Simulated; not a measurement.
**MgO₂ (R-3m), comparing deformations**

Level of theory: DFT r2SCAN, scalar-relativistic, plane waves, PAW. The runs took a 500 eV cutoff, a Γ-centred 12×12×12 mesh and Gaussian smearing (0.05 eV). No spin polarisation. Energies are free energies at this smearing, counted from the undisturbed cell; pressure is positive in compression.

Reference structure (relaxed at this level; it needn't be the usual structure):

```
Mg O
1.0
     1.57848    0.91134    3.46195
    -1.57848    0.91134    3.46195
     0.00000   -1.82267    3.46195
Mg O
1 2
Direct
  0.00000 0.00000 0.00000
  0.42912 0.42912 0.42912
  0.57088 0.57088 0.57088
```

The cell is strained by ε times a Voigt pattern (xx, yy, zz, yz, xz, xy; engineering shear) with fractional coordinates fixed. τ = (1/V0) dE/dε comes from the stress tensor. Of each scan, only the three points used here are listed.

| pattern | ε | τ (GPa) |
| --- | --- | --- |
| (1, 1, 0, 0, 0, 0) | -0.0050 | -3.26 |
| (1, 1, 0, 0, 0, 0) | 0.0000 | 0.01 |
| (1, 1, 0, 0, 0, 0) | 0.0050 | 3.16 |
| (0, 0, 0, 1, 0, 0) | -0.0250 | -1.96 |
| (0, 0, 0, 1, 0, 0) | 0.0000 | 0.00 |
| (0, 0, 0, 1, 0, 0) | 0.0250 | 1.92 |

**Question.** Which constants do the scans give, and which deformation costs least for the same size of strain tensor?

**Answer.** The slope dτ/dε at zero (parabola through three points) is pᵀCp: (1, 1, 0, 0, 0, 0) gives C11 + C22 + 2 C12 = 642 GPa; (0, 0, 0, 1, 0, 0) gives C44 = 78 GPa. The size of the strain tensor, ε:ε, is ε² times 2.0, 0.5. Per unit of it the stiffnesses are 321, 155 GPa, so (0, 0, 0, 1, 0, 0) is the softest of these: at ε:ε = (1 %)² the quadratic term costs 0.48 meV/atom against 1.00 for the stiffest. These are clamped-ion values.

Forces appear on the atoms along this scan, and letting them relax would lower the energy and soften the response.

Cost: 19 runs of about 1.9 core-minutes in all, on AMD EPYC 9R45 (Zen 5) (shared hosts).